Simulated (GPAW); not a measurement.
Crystal: MgO2.

```xyz
3
Lattice="1.6048 0.9265 3.4940 -1.6048 0.9265 3.4940 0.0000 -1.8530 3.4940" Properties=species:S:1:pos:R:3 pbc="T T T"
Mg    0.0000    0.0000    0.0000
O     0.0000    0.0000    5.9874
O     0.0000    0.0000    4.4945
```

The cell comes from a database or a generator and needn't be the stable form of this composition.

```yaml
Program: GPAW 26.7.0
Task: relaxation of cell and atoms
Functional: PBEsol
Potentials_or_basis: PAW data sets generated in the run's folder for this functional
Cutoff: 800 eV
Basis: pw
k_mesh: 7 × 7 × 7
Occupations: fermi-dirac, width 0.05 eV
Spin: no spin polarisation
```

At the start: pressure -4.5 GPa; volume 10.39 Å³/atom.

Question: How do energy, volume and symmetry change on relaxing?

Answer: Over 11 steps the energy falls by 4.9 meV/atom and the volume is 10.05 Å³/atom (-3.3 %); space group R-3m (No. 166, to 0.05 Å).

Step by step:
```tsv
step	energy change (eV)	largest force (eV/Å)	pressure (GPa)	volume (Å³)
1	0.0000	0.3258	-4.52	31.17
2	-0.0053	0.0595	-3.72	31.04
3	-0.0096	0.2042	-2.31	30.77
4	-0.0123	0.2372	-1.18	30.50
5	-0.0143	0.0972	0.06	30.18
6	-0.0146	0.0115	0.08	30.15
7	-0.0146	0.0172	0.00	30.16
8	-0.0147	0.0327	-0.06	30.16
9	-0.0147	0.0384	-0.10	30.16
10	-0.0148	0.0223	-0.07	30.15
11	-0.0148	0.0050	-0.02	30.14
```

Final structure:
```yaml
crystal:
  lattice:
    - [1.58536, 0.91531, 3.46143]
    - [-1.58536, 0.91531, 3.46143]
    - [0.00000, -1.83062, 3.46143]
  atoms:
    - { symbol: Mg, position: [0.00000, 0.00000, 0.00000] }
    - { symbol: O, position: [0.57079, 0.57079, 0.57079] }
    - { symbol: O, position: [0.42921, 0.42921, 0.42921] }
```

Caveat: the real-space grid changes only in steps as the cell moves.

Timing: the PBEsol cell relaxation behind this (3 atoms in its input) took 5.9 min on one thread of Arm Neoverse V1. The host was shared with other jobs.
